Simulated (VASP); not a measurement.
The system is SrTe.

```
Te Sr
1.0
     4.08792    0.00000    0.00000
     0.00000    4.08792    0.00000
     0.00000    0.00000    4.08792
Te Sr
1 1
Direct
  0.50000 0.50000 0.50000
  0.00000 0.00000 0.00000
```

The cell comes from a database or a generator and needn't be the stable form of this composition.

| Quantity | Value |
| --- | --- |
| Program | VASP 6.6.1 |
| Task | single point |
| Functional | PBE |
| Potentials or basis | VASP PAW PBE potentials, release 64 (Te, Sr_sv) |
| Cutoff | 520 eV |
| k mesh | 7 × 7 × 7 |
| Occupations | fermi-dirac, width 0.05 eV |
| Spin | no spin polarisation |

On this cell: pressure 0.0 GPa; largest force zero by symmetry; band gap on the k mesh 0.87 eV, direct.

The same run follows on a disturbed copy (atoms moved at random, drawn with an rms of 0.05 Å):

```
Te Sr
1.0
     4.08792    0.00000    0.00000
     0.00000    4.08792    0.00000
     0.00000    0.00000    4.08792
Te Sr
1 1
Direct
  0.50365 0.49729 0.49736
  0.00154 0.98420 0.99645
```

Problem. What does the disturbed cell give?

Solution. The energy moves by +0.7 meV/atom; pressure 0.1 GPa; largest force 0.050 eV/Å; band gap on the k mesh 0.87 eV, direct.

Forces on the atoms (eV/Å):
```
Te  -0.008 -0.050 -0.003
Sr   0.008  0.050  0.003
```

Caveats: spin-orbit coupling is left out, which moves the levels of the heavy elements; an odd mesh through Γ misses points on the zone boundary, where band edges often lie.

Of two timed runs behind this (PBE single point; inputs of 2 atoms), the shorter needed 19 s of wall time and the longer 2 min, on one MPI rank of Intel Xeon Platinum 8488C (Sapphire Rapids). Launch command: `mpirun -np 1 vasp_std > vasp.out`. The hosts were shared with other jobs, which can slow a run.
